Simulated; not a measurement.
# CoCN (R3m): single point with PBE

Aim: the single point of CoCN with PBE.

Program: an electronic-structure code. These are calculated values, not measurements. Logs are shortened: lines on timing, memory, paths and dates and some standing lists are left out, and cuts for length are marked.

### Step 1. The cell of the first run

Symmetry: R3m, No. 160, trigonal system. Conventional cell: a = 2.804 Å, b = 2.804 Å, c = 10.821 Å, α = 90.00°, β = 90.00°, γ = 120.00°. Around Co (site symmetry 3m) lie 3 N at 1.99 Å and 3 C at 2.00 Å. Around N (site symmetry 3m) lie 1 C at 1.27 Å. Around C (site symmetry 3m) lie 1 N at 1.27 Å.

The cell comes from a database or a generator and needn't be the stable form of this composition.

### Step 2. Single point, PBE, collinear spin, ferromagnetic start (another cell of the same crystal, with 3 atoms)

The input, input.yaml:

```yaml
crystal:
  lattice:
    - [3.95366703, 0.0, 0.0]
    - [2.9593642841, 2.6217639135, 0.0]
    - [2.9593642841, 1.1223375296, 2.3693890537]
  atoms:
    - { symbol: Co, position: [0.002505, 0.002505, 0.002505], spin: 2.0 }
    - { symbol: "N", position: [0.561834, 0.561834, 0.561834] }
    - { symbol: C, position: [0.44487767, 0.44487767, 0.44487767] }
hamiltonian:
  xc: pbe
  pseudopotentials: { kind: paw }
magnetization:
  spin_polarized: true
kpoints:
  mp_grid: { grid: [11, 11, 11] }
scf:
  occupations: { method: gaussian, width: 0.1 }
output:
  forces: true
  stress: true
  eigenvalues: true
```

Potentials or basis: built-in PAW.

Run with:

```sh
$ dft run input.yaml --threads 2 --pin off --max-ram 5632MiB --backend cpu --events-out ev --progress --plain --runs-dir out
```

The log of the run:

```text
Warning: RAYON_NUM_THREADS=2 ignored (pool sized by the plan → 2); use --threads N
Engine: dft, x86_64-unknown-linux-gnu
Pseudopotentials: kind: paw
Pseudopotential: Co, paw, valence charge 17, recommended cutoff 420 eV (normal), Co.paw
Pseudopotential: N, paw, valence charge 5, recommended cutoff 420 eV (normal), N.paw
Pseudopotential: C, paw, valence charge 4, recommended cutoff 420 eV (normal), C.paw
Functional definition: PBE
  parameter kappa = 0.804
  parameter beta = 0.06672455060314922
  exchange = pbe_x(kappa = kappa, mu = beta*pi^2/3)
  correlation = pbe_c(beta = beta)
Crystal: 3 atoms, lattice volume = 24.560 Å³
Basis set: ecut = 420 eV, 499 PW (Γ), exchange–correlation on 54×54×54 points (8 copies of the dense FFT grid, shifted against one another)
Bands: 18, of which v1, the nominal top of the filled ones, is band 13 counted from 1 (12 counted from 0)
Symmetry: 6 space group operations
Space group: R3m (ITA 160), of the structure as read, at distance tolerance 2.9e-5 Å
Magnetic group: BNS 160.65 (UNI 1295), of the structure as read, at distance tolerance 2.9e-5 Å
k-points: 146 of 1331 (time reversal used)
Non-local potential: Co, projectors of the file, l = 0: 3, l = 1: 2, l = 2: 3, l = 3: 1
Non-local potential: N, projectors of the file, l = 0: 2, l = 1: 2, l = 2: 1
Non-local potential: C, projectors of the file, l = 0: 2, l = 1: 2, l = 2: 1
PAW form: soft (Blöchl's): semilocal exchange-correlation on the pseudo side does not see the compensation charge
PAW one-centre angular grid: Co, 590 points (default); XC on 64 Gauss nodes
PAW one-centre angular grid: N, 110 points (default); XC on 64 Gauss nodes
PAW one-centre angular grid: C, 110 points (default); XC on 64 Gauss nodes
Initial density: superposition of atomic densities (chi_scale 0.1, normalization cell, long waves kept (reshape's long-wave potential 0.02 eV rms))
Starting moments: Σ|m| = 2 μB on 1 of 3 sites
Initial wavefunctions: pseudopotential atomic-orbital guess
Functional: x = pbe(κ = 0.804, μ = 0.2195149727645171), c = pbe(β = 0.06672455060314922)
SCF iter   1: F=—  HF=-5759.198538 eV  |F-HF|=—  |Δ(HF+E_count)|=         —  Δρ=9.27e-2 (↑9.27e-2 ↓8.33e-2)  dr2=1.77e0  dr2_m=1.24e0  M=1.068 μB ∫|m|=1.115 μB  β_m=0.30  ethr=3.10e-3  ⟨swp⟩=5.1  Hψ=21571  notcnv=0
Mixer restart at iter 1: flushing history
preconditioner: auto → none  [metal: Δε(μ)=0.004 eV  Ē_g=11.936 eV  σ=0.100 eV  W_gap=0.02  n_scr=8 (ndim 8)  ℏωp=31.8 eV  f_vac=0.000  D(μ)=2.83/eV (n_scr^D=34)  sad-step TF]
SCF iter   2: F=—  HF=-5759.215211 eV  |F-HF|=—  |Δ(HF+E_count)|=   1.67e-2  Δρ=1.00e-1 (↑7.95e-2 ↓1.00e-1)  dr2=1.14e0  dr2_m=1.55e0  M=0.756 μB ∫|m|=0.804 μB  β_m=0.65  ethr=3.10e-3  ⟨swp⟩=2.0  Hψ=8252  notcnv=0  defer=38
SCF iter   3: F=—  HF=-5760.033890 eV  |F-HF|=—  |Δ(HF+E_count)|=   8.19e-1  Δρ=9.94e-2 (↑9.94e-2 ↓7.29e-2)  dr2=7.08e-1  dr2_m=1.54e0  M=0.238 μB ∫|m|=0.321 μB  β_m=0.82  ethr=3.10e-3  ⟨swp⟩=3.1  Hψ=10523  notcnv=0  defer=132
SCF iter   4: F=—  HF=-5760.277093 eV  |F-HF|=—  |Δ(HF+E_count)|=   2.43e-1  Δρ=9.31e-2 (↑4.02e-2 ↓9.31e-2)  dr2=2.74e0  dr2_m=5.23e-1  M=0.059 μB ∫|m|=0.112 μB  β_m=0.79  ethr=2.72e-3  ⟨swp⟩=3.0  Hψ=11810  notcnv=0  defer=136
SCF iter   5: F=—  HF=-5760.269744 eV  |F-HF|=—  |Δ(HF+E_count)|=   7.35e-3  Δρ=3.62e-2 (↑3.62e-2 ↓3.32e-2)  dr2=1.21e0  dr2_m=1.74e-2  M=-0.012 μB ∫|m|=0.015 μB  β_m=0.69  ethr=2.72e-3  ⟨swp⟩=3.1  Hψ=11434  notcnv=0  defer=126
SCF iter   6: F=—  HF=-5759.991922 eV  |F-HF|=—  |Δ(HF+E_count)|=   2.78e-1  Δρ=7.25e-3 (↑7.25e-3 ↓3.43e-3)  dr2=1.30e-2  dr2_m=1.46e-3  M=0.001 μB ∫|m|=0.017 μB  β_m=0.63  ethr=2.72e-3  ⟨swp⟩=2.5  Hψ=10174  notcnv=0  defer=165
SCF iter   7: F=—  HF=-5759.988969 eV  |F-HF|=—  |Δ(HF+E_count)|=   2.95e-3  Δρ=1.18e-3 (↑1.08e-3 ↓1.18e-3)  dr2=3.12e-4  dr2_m=1.30e-4  M=-0.002 μB ∫|m|=0.006 μB  β_m=0.70  ethr=5.01e-5  ⟨swp⟩=2.1  Hψ=8019  notcnv=0  defer=165
SCF iter   8: F=—  HF=-5759.989171 eV  |F-HF|=—  |Δ(HF+E_count)|=   2.01e-4  Δρ=5.02e-4 (↑2.90e-4 ↓5.02e-4)  dr2=5.52e-5  dr2_m=2.25e-5  M=-0.000 μB ∫|m|=0.004 μB  β_m=0.76  ethr=1.20e-6  ⟨swp⟩=2.4  Hψ=8322  notcnv=0  defer=165
SCF iter   9: F=—  HF=-5759.989213 eV  |F-HF|=—  |Δ(HF+E_count)|=   4.21e-5  Δρ=3.26e-4 (↑8.49e-5 ↓3.26e-4)  dr2=1.70e-5  dr2_m=7.48e-6  M=0.000 μB ∫|m|=0.002 μB  β_m=0.83  ethr=2.12e-7  ⟨swp⟩=2.5  Hψ=7659  notcnv=0  defer=165
SCF iter  10: F=—  HF=-5759.989215 eV  |F-HF|=—  |Δ(HF+E_count)|=   2.80e-6  Δρ=4.97e-5 (↑2.84e-5 ↓4.97e-5)  dr2=1.97e-7  dr2_m=3.10e-7  M=0.000 μB ∫|m|=0.000 μB  β_m=0.91  ethr=6.55e-8  ⟨swp⟩=2.5  Hψ=7487  notcnv=0  defer=165
SCF iter  11: F=—  HF=-5759.989216 eV  |F-HF|=—  |Δ(HF+E_count)|=   1.48e-7  Δρ=1.58e-5 (↑1.58e-5 ↓1.52e-5)  dr2=1.37e-7  dr2_m=5.89e-9  M=0.000 μB ∫|m|=0.000 μB  β_m=0.92  ethr=7.58e-10  ⟨swp⟩=2.0  Hψ=9027  notcnv=0  defer=165
SCF iter  12: F=—  HF=-5759.989216 eV  |F-HF|=—  |Δ(HF+E_count)|=   4.21e-9  Δρ=3.65e-6 (↑2.65e-6 ↓3.65e-6)  dr2=6.32e-9  dr2_m=5.96e-10  M=0.000 μB ∫|m|=0.000 μB  β_m=0.88  ethr=5.29e-10  ⟨swp⟩=2.2  Hψ=6486  notcnv=0  defer=165
SCF iter  13: F=—  HF=-5759.989216 eV  |F-HF|=—  |Δ(HF+E_count)|=  6.06e-10  Δρ=1.71e-6 (↑1.71e-6 ↓1.09e-6)  dr2=2.51e-9  dr2_m=3.82e-11  M=0.000 μB ∫|m|=0.000 μB  β_m=0.72  ethr=2.43e-11  ⟨swp⟩=2.1  Hψ=8500  notcnv=0  defer=165
SCF iter  14: F=-5759.989216 eV  HF=-5759.989216 eV  |F-HF|=5.00e-11  |Δ(HF+E_count)|=  5.77e-10  Δρ=4.65e-7 (↑3.62e-7 ↓4.65e-7)  dr2=6.48e-11  dr2_m=9.51e-12  M=0.000 μB ∫|m|=0.000 μB  ethr=9.65e-12  ⟨swp⟩=4.2  Hψ=16263  notcnv=0
SCF 1 converged in 14 iterations: F = -5759.989216 eV  dr2 = 6.48e-11
WARN: the starting moments were not kept: the SCF closed with an absolute magnetisation of 2.9e-6 μB, where they sum to 2 μB in size (1 site). That is at most 0.1 of that sum. Measured as dr2_m measures the in/out step, that magnetisation stands 4.0e-12 eV from none, at or under the dr2_threshold of 1.0e-7 eV: it is no larger than a step whose dr2_m would equal this threshold. The system may hold no moment; this SCF shows only that its start led to no more than that. To try another start: raise the starting moments (crystal.atoms[].spin, magnetization.per_species, magnetization.initial_magnetization, or on a non-collinear deck that types none of these the spinor_matrix: blocks that start its atoms; where the total moment is fixed, keep their sum and leave initial_magnetization as it is; typed ones take the place of any that the run laid by itself, positive ones on a crystal's lanthanoids without a Hubbard term where scf.initial_density.shell_occupations: [] is typed) or, if the notice of its spin-set hold's release reads "site moments contracting" or "site moments show no strong build", lengthen the hold (scf.mixing.spin_hold: { on: { confirm: 4 } }). Each may lead to a state that holds a moment. A second SCF, from the converged charge density, with the starting moments and any scf.initial_density.shell_occupations laid on it anew, would have followed, and was not run: the deck does not ask for one (magnetization.retry_lost_moments is false, the default). To let it run, set magnetization.retry_lost_moments: true and run the deck again, where that key's refused combinations let it; where memory then withholds it, that run's warning says so.
SCF converged after 14 iterations
Magnetization: 0.0000 μB (13.0000 up, 13.0000 down)
Absolute magnetization: 0.0000 μB (∫|ρ↑−ρ↓|, with the PAW one-centre terms)
Spin contamination: 0.0000 ħ² per cell (⟨S²⟩ above its minimum at these occupations)
Per-site moments (μB) at R_I (Å): [(-4.994321997589095e-7, 0.821887375766066), (8.051947821946363e-7, 0.5220590546942139), (-3.22664845511889e-7, 0.5220590546942139)]
Free energy (F): -5759.989216 eV
Harris-Foulkes:  -5759.989216 eV  (|F-HF|=5.00e-11)
Internal energy: -5759.985075 eV  (E = F + TS)
E sigma→0 (E₀):  -5759.987145 eV
Entropy (-TS):   -0.004140 eV (-1.380 meV/atom)
Fermi energy:    13.712931 eV
--- Per-component energies (eV) ---
  E_band       = -290.203826
  E_kinetic    = 671.958468
  E_local      = -3711.034602  (includes V_loc(G=0)·N_el)
  E_nonlocal   = 527.913874
  E_hartree    = 1535.900888
  E_xc         = -265.752695
  E_vxc        = -339.369091  (∫ρ·V_xc dr)
  E_paw        = -1740.203891  (= ΣΔE_a)
  E_vpaw       = -511.474092  (= ΣTr[D̂ρ^β])
  E_aug_tail   = 0.000199  (compensation charges beyond the density's cutoff)
  E_ewald      = -2778.767317
  E_smearing   = -0.004140  (= −TS)
  E_closure    = -0.000000  (closes the sum)
  Σ components = -5759.989216   (vs F -5759.989216, Δ=0.00e0)
--- Forces (eV/Å), atoms counted from 1 ---
  atom   1  Co     0.01026130     0.00389159     0.00246273
  atom   2  N      0.02341443     0.00887991     0.00561950
  atom   3  C     -0.03366516    -0.01276750    -0.00807969
  max |Σ_I F_I| component: 1.06e-5 eV/Å
--- Stress (GPa, compression-positive) ---
       -1.363231      -0.165252      -0.104577
       -0.165252      -0.990167      -0.039661
       -0.104577      -0.039661      -0.952594
  P = ⅓ Tr σ = -1.1020 GPa (-11.020 kbar)
--- Band table (eV; the first three rows and the last of 292) ---
  k-point 0 ↑: bands = ["-81.4952", "-44.8025", "-44.8025", "-44.6954", "-5.8328", "4.4136", "5.1697", "10.2702", "10.2702", "11.4847", "11.4847", "12.2515", "12.3027", "12.3027", "20.1590", "20.1590", "23.8711", "24.6142"]
  k-point 1 ↑: bands = ["-81.4945", "-44.8086", "-44.8040", "-44.6946", "-5.7264", "4.3573", "5.2983", "10.1038", "10.1311", "10.9510", "11.3623", "12.2680", "12.6510", "12.7537", "19.7022", "19.8897", "24.1258", "25.1773"]
  k-point 2 ↑: bands = ["-81.4928", "-44.8249", "-44.8080", "-44.6923", "-5.4269", "4.2490", "5.5858", "9.1769", "9.6999", "10.8189", "11.4979", "12.3093", "13.2057", "13.2380", "18.6835", "19.1716", "24.7179", "26.1776"]
  k-point 145 ↓: bands = ["-81.4943", "-44.8086", "-44.8040", "-44.6960", "-5.2622", "1.2177", "8.5841", "8.8902", "9.4586", "11.7172", "12.1961", "12.2464", "14.3744", "14.4262", "18.1526", "18.3557", "21.3871", "25.8437"]
```

It took 9 s on 2 threads of AMD EPYC 7R43 (Zen 3), shared host; peak memory 0.47 GiB.

Results:

```
Free energy            : -5759.9892 eV
Pressure               : -1.1 GPa
Largest force          : 0.037 eV/Å
Band gap on the k mesh : none (metal or under the smearing width)
Net moment             : 0.00 μB per cell
Absolute moment        : 0.00 μB per cell
```

Forces on the atoms (eV/Å):
```
Co   0.010  0.004  0.002
N    0.023  0.009  0.006
C   -0.034 -0.013 -0.008
```

Caveat: the starting moments collapsed, and a magnetic state may lie lower; the pressure holds a Pulay correction of +0.6 GPa for the finite cutoff; the starting moments weren't kept.
